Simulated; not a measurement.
**TaRu under changes of volume**

One of the cells (16.122 Å³/atom); the others are scaled copies at fixed shape and fractional positions:

```xyz
2
Lattice="1.6541 -2.3416 0.0000 1.6541 2.3416 0.0000 0.0000 0.0000 4.1624" Properties=species:S:1:pos:R:3 pbc="T T T"
Ta    1.6541    0.0000    2.0812
Ru    0.0000    0.0000    0.0000
```

The cell comes from a database or a generator and needn't be the stable form of this composition.

| Quantity | Value |
| --- | --- |
| Program | unnamed code |
| Functional | HSE06 |
| Potentials or basis | built-in PAW |
| Cutoff | 420 eV (not typed: the program's choice for these potentials) |
| k mesh | 6 × 6 × 4 |
| Occupations | fermi-dirac, width 0.05 eV |
| Spin | no spin polarisation |

```tsv
volume (Å³/atom)	energy over the lowest point (meV/atom)	pressure (GPa)
15.155	13.83	9.6
15.477	0.92	3.4
15.800	0.00	-2.3
16.122	9.82	-7.3
16.445	?	?
16.767	57.25	-15.8
17.090	92.96	-19.5
```

Problem. What does the run at 16.445 Å³/atom give?

Solution. Energy over the lowest point 29.24 meV/atom; pressure -11.8 GPa.

Worked out: A Birch-Murnaghan fit of order 3 (a polynomial in V^(-2/3)) to the other rows has its minimum at 15.66 Å³/atom with B0 = V·E''(V) = 272 GPa and B' = 4.5 at fixed shape and positions, which overstates the stiffness. It gives 29.28 meV/atom at 16.445 Å³/atom, against the run's 29.24, and -dE/dV = -11.9 GPa, against -11.8.

Energies are extrapolated to zero smearing.

Caveats: all runs use coarse meshes; the PAW data sets come from PBE, with cores solved anew for the run's functional, which leaves a small shift of forces and pressure; the thresholds are loose for stress.

Time and hardware: 7 timed runs behind this (HSE06 single point; inputs of 2 atoms) took 20 to 32 s of wall time each (median 25 s), on one NVIDIA H100 GPU, with 2 threads of AMD EPYC 7R13 (Zen 3). The hosts were shared with other jobs. The program was a development build.
